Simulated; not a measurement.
Input and command of a plane-wave DFT calculation:

```yaml
crystal:
  lattice:
    - [3.5173258774, -2.0307290421, -3.1824193952]
    - [0.0, 4.0614580843, -3.1824193952]
    - [7.9139832241, 4.5691403449, 4.7736290928]
  atoms:
    - { symbol: Ge, position: [0.5182964002, 0.5182964002, 0.8807571555] }
    - { symbol: Ge, position: [0.6432964002, 0.6432964002, 0.3807571555] }
    - { symbol: Ge, position: [0.2317035998, 0.2317035998, 0.1192428445] }
    - { symbol: Ge, position: [0.1067035998, 0.1067035998, 0.6192428445] }
    - { symbol: P, position: [0.7048664076, 0.1819178827, 0.1413698299] }
    - { symbol: P, position: [0.5798664076, 0.0569178827, 0.6413698299] }
    - { symbol: P, position: [0.1819178827, 0.7048664076, 0.1413698299] }
    - { symbol: P, position: [0.0569178827, 0.5798664076, 0.6413698299] }
    - { symbol: P, position: [-0.0027135516, -0.0027135516, 0.8798955674] }
    - { symbol: P, position: [0.1222864484, 0.1222864484, 0.3798955674] }
    - { symbol: P, position: [0.0451335924, 0.5680821173, 0.8586301701] }
    - { symbol: P, position: [0.1701335924, 0.6930821173, 0.3586301701] }
    - { symbol: P, position: [0.7527135517, 0.7527135517, 0.1201044326] }
    - { symbol: P, position: [0.6277135517, 0.6277135516, 0.6201044326] }
    - { symbol: P, position: [0.5680821173, 0.0451335924, 0.8586301701] }
    - { symbol: P, position: [0.6930821173, 0.1701335924, 0.3586301701] }
basis:
  ecutwfc: 420
kpoints:
  mp_grid: { grid: [8, 8, 4] }
hamiltonian:
  xc: pbesol
scf:
  occupations: { method: gaussian, width: 0.15 }
output:
  forces: true
  stress: true
  eigenvalues: true
  write_density: true
  write_potential: true
  elf: true
  volumetric_format: npy
```

```bash
dft run input.yaml --threads 2 --pin off --max-ram 5120MiB --backend cpu --events-out ev --progress --plain --runs-dir out
```

Processor: INTEL(R) XEON(R) PLATINUM 8581C CPU @ 2.10GHz (Emerald Rapids), 2 threads, on a host shared with other jobs.

Problem. How long does it run, and how much memory does it take?

Solution. About 35 s on 2 threads of INTEL(R) XEON(R) PLATINUM 8581C CPU @ 2.10GHz (Emerald Rapids), on a shared host, peak memory 1.3 GiB. It solves 74 bands at 78 k points (the mesh reduced by symmetry) with about 5345 plane waves, in 8 SCF iterations.
